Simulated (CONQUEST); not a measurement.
Runs of CONQUEST 1.3 on ZrC. Symmetry: Fm-3m, No. 225, cubic system. The conventional cell has a = 4.730 Å, b = 4.730 Å, c = 4.730 Å, α = 90.00°, β = 90.00°, γ = 90.00°. Around Zr (site symmetry m-3m) lie 6 C at 2.36 to 2.37 Å. C (site symmetry m-3m) is surrounded by 6 Zr at 2.36 to 2.37 Å. 

| task | level | potentials or basis | cell | k mesh | smearing | max steps of the ions | cell optimisation | other keys | mesh quality | gap on the mesh (eV) | pressure (GPa) |
| --- | --- | --- | --- | --- | --- | --- | --- | --- | --- | --- | --- |
| relaxation of cell and atoms | revPBE | PseudoDojo NC PBE, SZ, grid cutoff 120 Ha | relaxed to 10 GPa | 5 × 5 × 4 | methfessel-paxton of order 2 0.05 eV | 25 | edges and atoms together | - | coarse | none | 10.0 |
| single point | LDA-VWN | PseudoDojo NC LDA, DZP, grid cutoff 100 Ha | as given | 5 × 5 × 4 | fermi-dirac 0.2 eV | - | - | SC.MaxPulay = 8 | coarse | none | (a) |
| single point | PBE | PseudoDojo NC PBE, DZP, grid cutoff 120 Ha | as given | 8 × 8 × 6 | fermi-dirac 0.05 eV | - | - | - | not flagged | none | -1.6 |
| density of states | PBEsol | PseudoDojo NC PBEsol, SZP, grid cutoff 120 Ha | atoms moved at random, drawn with an rms of 0.05 Å | 8 × 8 × 6 | fermi-dirac 0.01 eV | - | - | SC.LinearMixingFactor = 0.2 | not flagged | none | - |
| single point | PBE | PseudoDojo NC PBE, DZP, grid cutoff 120 Ha | atoms moved at random, drawn with an rms of 0.05 Å | 8 × 8 × 6 | fermi-dirac 0.05 eV | - | - | - | not flagged | none | -1.2 |

Alike in all rows: no spin polarisation.

Problem. Fill in the values left out.

Solution. (a) -11.1.

Caveats: some runs use coarse meshes; the basis of atomic orbitals isn't converged, which shifts pressures, moduli and gaps; the atomic basis is small (some runs); the run breaks the cell's symmetry a little (some runs); the box holds several primitive cells, so bands are folded and the points are those of the box's own zone (some runs); the potentials were made for another functional, which shifts forces and pressure (some runs); only the three edges of the box relax, its angles stay right (some runs); the energies along the path lack the entropy term of the smearing (some runs).

A k mesh can miss the band edges, and the runs leave out spin-orbit coupling on Zr.

A gap of «none» marks a metal or a gap under the smearing width.

Timing: 5 timed runs behind this needed 49 s to 2.4 min of wall time each (median 1.8 min), on one thread of various AMD EPYC and Intel Xeon processors. For example: LDA-VWN single point, 56 s; revPBE cell relaxation, 1.8 min; PBE single point (2 runs), 2.4 min each. Launch command of the longest: `Conquest`. This isn't a like-for-like benchmark. The hosts were shared, so the times are rough.
